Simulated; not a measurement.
A first try at a calculation of the elastic constants of Ta, space group Im-3m, using the program through its Python package.

The script, `elastic_ta.py`:
```python
"""Elastic constants of Ta."""

from dataclasses import replace

import dft as az
import numpy as np

cell = (
    az.Lattice.from_parameters(2.860101, 2.860101, 2.860101, alpha=109.47122, beta=109.47122, gamma=109.47122)
    .atom("Ta", (0.0, 0.0, 0.0))
)

model = (
    cell.calculation()
    .basis(470)
    .functional(az.Functional.PBE)
    .pseudopotentials("paw")
    .occupations("gaussian", width=0.1)
    .kpoints(18, 18, 18)
)
# first bring the cell to zero stress
rest = model.relax(cell=True, max_steps=30).run().lattice
relaxed = az.Crystal(lattice=az.Lattice.of(rest.cell_ang))
for site in rest.sites:
    relaxed = relaxed.atom(site.symbol, site.position_frac)
model = replace(model, crystal=relaxed)
print("relaxed volume {:.3f} A^3".format(abs(np.linalg.det(rest.cell_ang))))
res = model.elastic("relaxed_ion", amplitude=1e-06).run()
elastic = res.elastic

print(np.array2string(np.round(elastic.c_gpa, 1) + 0.0, suppress_small=True))
print("Voigt stress of the unstrained cell (GPa, tension positive):", np.round(elastic.sigma0_gpa, 3) + 0.0)
print("smallest eigenvalue of C:", round(elastic.stability.min_eigenvalue_gpa, 1), "GPa; tensor positive definite:", elastic.stability.min_eigenvalue_gpa > 0)
# averaged moduli need a positive definite tensor
if elastic.stability.min_eigenvalue_gpa > 0:
    m = elastic.moduli
    print(f"K = {m.k_hill_gpa:.1f}, G = {m.g_hill_gpa:.1f}, E = {m.youngs_gpa:.1f} GPa, Poisson ratio {m.poisson:.3f}, K/G = {m.k_hill_gpa / m.g_hill_gpa:.2f}")
```

`python elastic_ta.py` gives:
```text
relaxed volume 18.277 A^3
DeckWarning: elastic: scf.convergence.dr2_threshold = 1e-13 eV (this run's default) is looser than the 2.5e-17 eV advised at elastic.amplitude = 1e-6. Elastic constants divide stress differences by [...]
DeckWarning: elastic: elastic.amplitude = 1e-6 is under 1e-3, the smallest value that the input manual advises. Under elastic.basis: reselect (the default) a strained cell's stress can jump where the [...]
[[292.2 145.  145.    0.    0.    0. ]
 [145.  285.5 151.7   0.    0.   -9.5]
 [145.  151.7 285.5   0.    0.    9.5]
 [  0.    0.    0.   66.9   9.5   0. ]
 [  0.    0.    0.    9.5  60.2   0. ]
 [  0.   -9.5   9.5   0.    0.   60.2]]
Voigt stress of the unstrained cell (GPa, tension positive): [0.002 0.002 0.002 0.    0.    0.   ]
smallest eigenvalue of C: 53.5 GPa; tensor positive definite: True
K = 194.0, G = 64.8, E = 174.9 GPa, Poisson ratio 0.350, K/G = 3.00
```
(Warnings from the package without file and line, shortened.)

The script ran to its end, but the result can't be trusted. Why?

The fault: amplitude far too small. Mended:

```diff
--- before
+++ after
@@ -27,3 +27,3 @@
 print("relaxed volume {:.3f} A^3".format(abs(np.linalg.det(rest.cell_ang))))
-res = model.elastic("relaxed_ion", amplitude=1e-06).run()
+res = model.elastic("relaxed_ion").run()
 elastic = res.elastic
```

With that change:

`python elastic_ta.py` gives:
```text
relaxed volume 18.277 A^3
[[292.1 145.  145.    0.    0.    0. ]
 [145.  285.4 151.7   0.    0.   -9.4]
 [145.  151.7 285.4   0.    0.    9.4]
 [  0.    0.    0.   66.9   9.4   0. ]
 [  0.    0.    0.    9.4  60.2   0. ]
 [  0.   -9.4   9.4   0.    0.   60.2]]
Voigt stress of the unstrained cell (GPa, tension positive): [0.002 0.002 0.002 0.    0.    0.   ]
smallest eigenvalue of C: 53.5 GPa; tensor positive definite: True
K = 194.0, G = 64.7, E = 174.8 GPa, Poisson ratio 0.350, K/G = 3.00
```

A positive definite tensor excludes instabilities under uniform strain alone; phonons elsewhere in the zone can still be imaginary. Spin-orbit coupling, which matters for elements this heavy, is left out. Shear constants of a metal converge slowly with the k-point mesh and can be wrong in sign on a coarse one; the constants belong to the cell that was strained. Run time: 3.8 min on 1 thread of Arm Neoverse V1, with other jobs on the host, peak memory 1 GiB.

(A comment or docstring line of the script was reworded after the run, the code is as it ran.)
